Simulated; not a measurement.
**Cd2TeSe (P3m1)**

Theory: DFT r2SCAN, scalar-relativistic, plane waves, PAW.

Cutoff 500 eV; k points 9×9×4 on the computed 4-atom cell (Γ-centred); Gaussian smearing, width 0.02 eV; no spin polarisation.

The structure is relaxed at this level of theory with its symmetry kept. Whether it is the stable form of this composition wasn't checked.

```
CELL_PARAMETERS angstrom
4.48635 0.00000 0.00000
-2.24318 3.88530 0.00000
0.00000 0.00000 7.34073
ATOMIC_POSITIONS crystal
Cd 0.66667 0.33333 0.48349
Cd 0.00000 0.00000 0.01512
Te 0.00000 0.00000 0.62786
Se 0.66667 0.33333 0.12153
```

```
Space group                                                                                                                                 : P3m1 (No. 156)
Volume per atom                                                                                                                             : 31.99 Å³
Formation energy from the elements' standard states (uncorrected)                                                                           : -0.646 eV/atom
Generalised Kohn–Sham band gap                                                                                                              : 0.67 eV, direct at Γ
Löwdin character of the top 1 eV of the valence band                                                                                        : Te 5p 72 %, Se 4p 20 %
Löwdin character of the lowest 1 eV of the conduction band                                                                                  : Cd 5s 58 %, Se 4p 14 %, Se 4s 10 %, Te 5p 9 %, unprojected 5 %
Electron masses at the edge by Cartesian direction of the standard setting (m_e; degenerate bands sorted by energy; no spin-orbit coupling) : x: 0.097; y: 0.097; z: 0.090
Hole masses at the edge by Cartesian direction of the standard setting (m_e; degenerate bands sorted by energy; no spin-orbit coupling)     : x: 1.0, 0.089; y: 1.0, 0.089; z: 2.1, 2.1
Bulk modulus                                                                                                                                : 45 GPa
Its pressure derivative                                                                                                                     : 4.5
Bader charges (e)                                                                                                                           : Cd (1 in the cell) 0.65, Cd (1 in the cell) 0.79, Te (1 in the cell) -0.62, Se (1 in the cell) -0.82
```

Spin-orbit coupling is left out, which matters for the bands of heavy elements.

Cost: 8 runs of about 9.6 core-minutes in all, on Intel Xeon 6975P-C (Granite Rapids) (shared hosts).